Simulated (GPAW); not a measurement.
Runs of GPAW 26.7.0 on SnSe2. The structure is trigonal, space group P-3m1 (No. 164). The conventional cell has a = 3.811 Å, b = 3.811 Å, c = 6.136 Å, α = 90.00°, β = 90.00°, γ = 120.00°. Sn (site symmetry -3m) is surrounded by 6 Se at 2.68 Å. Around Se (site symmetry 3m) lie 3 Sn at 2.68 Å. 

| task | level | potentials or basis | spin | cell | optimizer | fmax | max steps | eigensolver | band path | gap on the mesh (eV) | pressure (GPa) | relaxed volume (Å³/atom) | largest force (eV/Å) |
| --- | --- | --- | --- | --- | --- | --- | --- | --- | --- | --- | --- | --- | --- |
| relaxation of cell and atoms | r2SCAN | GPAW PAW data sets (gpaw-data 1.2.1), pw | off | relaxed | LBFGS | 0.05 eV/Å | 40 | - | - | 1.05 | 0.1 | (b) | 0.01 |
| relaxation of cell and atoms | BLYP+D4 | PAW data sets generated in the run's folder for this functional, pw | off | relaxed | LBFGS | 0.02 eV/Å | 60 | davidson | - | 0.42 | 0.0 | (d) | 0.01 |
| band structure | LDA | PAW data sets generated in the run's folder for this functional, pw | off | as given | - | - | - | - | GMKGALHA,LM,KH | 0.63 | 0.6 | - | 0.41 |
| band structure | AM05 | PAW data sets generated in the run's folder for this functional, pw | SOC, no magnetisation | as given | - | - | - | - | GMKGALHA,LM,KH | 0.69 | 2.6 | - | 0.45 |
| band structure | optB88-vdW | GPAW PAW data sets (gpaw-data 1.2.1), pw | SOC, no magnetisation | as given | - | - | - | - | GMKGALHA,LM,KH | 0.68 | - | - | 1.00 |
| band structure | RPBE | the program's PAW data sets (release 1.2.1) made for this functional, pw | SOC, no magnetisation | as given | - | - | - | - | GMKGALHA,LM,KH | 0.81 | 7.2 | - | (a) |
| relaxation of cell and atoms | PW91 | PAW data sets generated in the run's folder for this functional, pw | off | relaxed | FIRE | 0.05 eV/Å | 60 | - | - | 0.69 | 0.0 | 28.41 | 0.04 |
| relaxation of cell and atoms | RPBE+D3 | the program's PAW data sets (release 1.2.1) made for this functional, pw | off | relaxed | BFGS | 0.02 eV/Å | 100 | - | - | 0.77 | 0.0 | (c) | 0.01 |

Alike in all rows: k mesh 6 × 6 × 3; cutoff (eV) 600; smearing fermi-dirac 0.05 eV.

Q: Estimate the missing entries.

A: (a) 0.78; (b) 27.83; (c) 27.29; (d) 25.98.

Caveats: spin-orbit coupling is left out, which moves the levels of the heavy elements (some runs); the real-space grid changes only in steps as the cell moves (some runs); an odd mesh through Γ misses points on the zone boundary, where band edges often lie (some runs); spin-orbit coupling was added after a scalar SCF, so levels and gaps hold it while energy, forces, pressure and moments don't (some runs); this program's spin-orbit splittings come out too wide for heavy elements (some runs); this functional lacks dispersion, which binds the layers, so the pressure and a relaxed spacing across them are unreliable (some runs); the PAW data sets were made with another functional, which shifts forces and pressure a little (some runs).

A k mesh can miss the band edges, and rows without SOC leave out spin-orbit coupling on Se, Sn.

Runs at the PBE level aren't shown here.

Cost: 8 timed runs behind this (inputs of 3 atoms) needed 85 s to 25 min of wall time each (median 2.5 min), on one thread of Arm Neoverse V1 or Arm Neoverse V2. For example: AM05 band structure, 85 s; RPBE band structure, 1.7 min; LDA band structure, 1.8 min; RPBE+D3 cell relaxation, 3.3 min; PW91 cell relaxation, 13 min; r2SCAN cell relaxation, 25 min. The times give a sense of scale, and aren't a controlled comparison. The hosts were shared with other jobs, which can slow a run.
